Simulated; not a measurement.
# BiBrO: further runs on the relaxed cell

One table from this session's results is given with a row withheld; the runs are named, their logs left out.

Method: DFT PBEsol, scalar-relativistic, plane waves, PAW.

1 further run of the same task is left out (set aside as unsound or not needed). Runs told in other sessions of the task aren't counted.

### Starting point

The structure is tetragonal, space group P4/nmm (No. 129). The conventional cell has a = 3.906 Å, b = 3.906 Å, c = 8.281 Å, α = 90.00°, β = 90.00°, γ = 90.00°. Bi (site symmetry 4mm) is surrounded by 4 O at 2.32 Å and 4 Br at 3.16 Å. Around Br (site symmetry 4mm) lie 4 Bi at 3.16 Å. O (site symmetry -4m2) has 4 Bi at 2.32 Å in its first shell of neighbours.

Coordinates:

```xyz
6
Lattice="3.9060 0.0000 0.0000 0.0000 3.9060 0.0000 0.0000 0.0000 8.2811" Properties=species:S:1:pos:R:3 pbc="T T T"
Bi    0.0000    1.9530    1.2536
Bi    1.9530    0.0000    7.0275
Br    0.0000    1.9530    5.4834
Br    1.9530    0.0000    2.7977
O     0.0000    0.0000    0.0000
O     1.9530    1.9530    0.0000
```

It is the result of an earlier relaxation at this level (volume 21.06 Å³/atom; gap on the mesh: 2.12 eV).

Set-up of the first run:

The input, input.yaml:

```yaml
crystal:
  lattice:
    - [3.8665267664, 0.0, 0.0]
    - [0.0, 3.8665267664, 0.0]
    - [0.0, 0.0, 8.1974611551]
  atoms:
    - { symbol: Bi, position: [0.0, 0.5, 0.1513860836] }
    - { symbol: Bi, position: [0.5, 0.0, 0.8486139164] }
    - { symbol: Br, position: [0.0, 0.5, 0.6621620505] }
    - { symbol: Br, position: [0.5, 0.0, 0.3378379495] }
    - { symbol: O, position: [0.0, 0.0, 0.0] }
    - { symbol: O, position: [0.5, 0.5, 0.0] }
basis:
  ecutwfc: 420
kpoints:
  mp_grid: { grid: [8, 8, 4] }
hamiltonian:
  xc: pbesol
scf:
  occupations: { method: gaussian, width: 0.02 }
output:
  forces: true
  stress: true
  eigenvalues: true
relax:
  adjacent_minimum: "off"
  f_tol: 0.01
  max_steps: 30
  cell: { stress_tol: 0.1, fix: [volume] }
```

On the command line:

```sh
dft run input.yaml --threads 1 --pin off --max-ram 2560MiB --backend cpu --events-out ev --progress --plain --runs-dir out
```

Among the steps run: Volume × 0.97; Volume × 1.03; Volume × 0.94; The cell scaled to 1.06 of its volume; The cell scaled to 0.91 of its volume; The cell scaled to 1.10 of its volume; Point at V/V0 = 0.88.

One of the session's tables, all rows but one given; the rest of the session is left out.

It belongs to the step «Energy against volume». 

| volume (Å³/atom) | energy above the lowest point (meV/atom) | pressure (GPa) | gap on the mesh (eV) |
| --- | --- | --- | --- |
| 18.530 | 32.8 | 5.70 | 2.11 |
| 19.162 | 15.4 | 3.33 | 2.07 |
| 19.794 | ? | ? | ? |
| 20.425 | 1.3 | 0.72 | 2.08 |
| 21.057 | 0.0 | 0.01 | 2.12 |
| 21.689 | 0.6 | -0.38 | 2.18 |
| 22.321 | 1.9 | -0.49 | 2.23 |
| 23.163 | 3.9 | -0.43 | 2.29 |

Estimate the missing values for volume (Å³/atom) = 19.794.

Worked estimate for «energy above the lowest point (meV/atom)». A straight line through the neighbours (19.162, 15.4) and (20.425, 1.3) gives 15.4 + (1.3 − 15.4) × (19.794 − 19.162) / (20.425 − 19.162) = 8.3; a parabola fitted to 4 rows on both sides gives 5.7.

As computed: energy above the lowest point (meV/atom): 5.7; pressure (GPa): 1.73; gap on the mesh (eV): 2.06. In «energy above the lowest point (meV/atom)» the line misses by +2.6 and the parabola by 0.0.

Limits of these values: Layers here are held mostly by dispersion, which this level lacks, so their spacing and the stiffness across them are unreliable there.
